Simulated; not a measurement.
SiOs under changes of volume

One of the cells (12.677 Å³/atom); the others are scaled copies at fixed shape and fractional positions:

```xyz
2
Lattice="2.9378 0.0000 0.0000 0.0000 2.9378 0.0000 0.0000 0.0000 2.9378" Properties=species:S:1:pos:R:3 pbc="T T T"
Os    0.0000    0.0000    0.0000
Si    1.4689    1.4689    1.4689
```

The cell comes from a database or a generator and needn't be the stable form of this composition.

```yaml
Program: an electronic-structure code
Functional: PBE
Potentials_or_basis: all-electron LAPW, scalar-relativistic
Cutoff: 275 eV (chosen from the basis error)
Basis_error_allowed: 0.0005 eV/atom
k_mesh: 9 × 9 × 9
Occupations: fermi-dirac, width 0.05 eV
Spin: no spin polarisation
```

| volume (Å³/atom) | energy over the lowest point (meV/atom) | pressure (GPa) |
| --- | --- | --- |
| 11.917 | 86.51 | 29.2 |
| 12.170 | 47.14 | 20.7 |
| 12.424 | 20.46 | 13.2 |
| 12.677 | 5.15 | 6.4 |
| 12.931 | 0.00 | 0.4 |
| 13.185 | 3.80 | -4.9 |
| 13.438 | ? | ? |

Task: What does the run at 13.438 Å³/atom give?

Result: Energy over the lowest point 15.42 meV/atom; pressure -9.7 GPa.

Worked out: A Birch-Murnaghan fit of order 3 (a polynomial in V^(-2/3)) to the other rows has its minimum at 12.95 Å³/atom with B0 = V·E''(V) = 288 GPa and B' = 5.0. It gives 15.59 meV/atom at 13.438 Å³/atom, against the run's 15.42, and -dE/dV = -9.8 GPa, against -9.7.

Energies are extrapolated to zero smearing.

Timing: 7 timed runs behind this (PBE single point; inputs of 2 atoms) took 10 to 12 s of wall time each (median 11 s), on one thread of Intel Xeon Platinum 8375C (Ice Lake). Launch command: `dft run input.yaml --threads 1 --pin off --max-ram 2560MiB --backend cpu --events-out ev --progress --plain --runs-dir out`. The hosts were shared, and the program was a development build.
